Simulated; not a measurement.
Set up this calculation, as the native input.

```yaml
Task: relaxation of cell and atoms
Functional: r2SCAN
Potentials_or_basis: built-in PAW
Cutoff: "500 eV (not typed: the program's choice for these potentials)"
k_mesh: 10 × 10 × 10
Occupations: fermi-dirac, width 0.05 eV
Spin: no spin polarisation
Target_pressure: 30 GPa
Target_pressure_GPa: 30
```

Crystal: TaAl3.

```
Ta Al
1.0
    -1.92060    1.92060    4.27010
     1.92060   -1.92060    4.27010
     1.92060    1.92060   -4.27010
Ta Al
1 3
Direct
  0.50000 0.50000 0.00000
  0.25000 0.75000 0.50000
  0.75000 0.25000 0.50000
  0.00000 0.00000 0.00000
```

One way to write it, as run:

input.yaml

```yaml
crystal:
  lattice:
    - [-1.9206, 1.9206, 4.2701]
    - [1.9206, -1.9206, 4.2701]
    - [1.9206, 1.9206, -4.2701]
  atoms:
    - { symbol: Ta, position: [0.5, 0.5, 0.0] }
    - { symbol: Al, position: [0.25, 0.75, 0.5] }
    - { symbol: Al, position: [0.75, 0.25, 0.5] }
    - { symbol: Al, position: [0.0, 0.0, 0.0] }
hamiltonian:
  xc: r2scan
  pseudopotentials: { kind: paw }
kpoints:
  mp_grid: { grid: [10, 10, 10] }
scf:
  occupations: { method: fermi_dirac, width: 0.05 }
output:
  forces: true
  stress: true
  eigenvalues: true
  write_density: true
  write_potential: true
  elf: true
  volumetric_format: npy
relax:
  f_tol: 0.01
  max_steps: 40
  cell: { stress_tol: 0.05, p_target: 30.0 }
```

Potentials or basis: built-in PAW.

Command:

```sh
$ dft run input.yaml --threads 2 --pin off --max-ram 5632MiB --backend cpu --events-out ev --progress --plain --runs-dir out
```

Results of the run:

* Relaxed volume: 13.40 Å³/atom
* Relaxed cell: a = 4.786 Å, b = 4.786 Å, c = 4.786 Å, α = 135.23°, β = 135.23°, γ = 65.17°
* Space group after relaxing (to 0.05 Å): I4/mmm (No. 139)
* Energy change on relaxing (the enthalpy is what falls): +184.5 meV/atom
* Ionic steps: 5
* Pressure after relaxing: 30.0 GPa
* Band gap on the k mesh: none (metal or under the smearing width)

Caveat: the plane-wave basis is chosen anew once the cell has moved, so the energies of steps on either side of that aren't comparable; the PAW data sets come from PBE, with cores solved anew for the run's functional, which leaves a small shift of forces and pressure.

Wall time 35 s on 2 threads of Arm Neoverse V2, with other jobs on the host, peak memory 0.72 GiB.
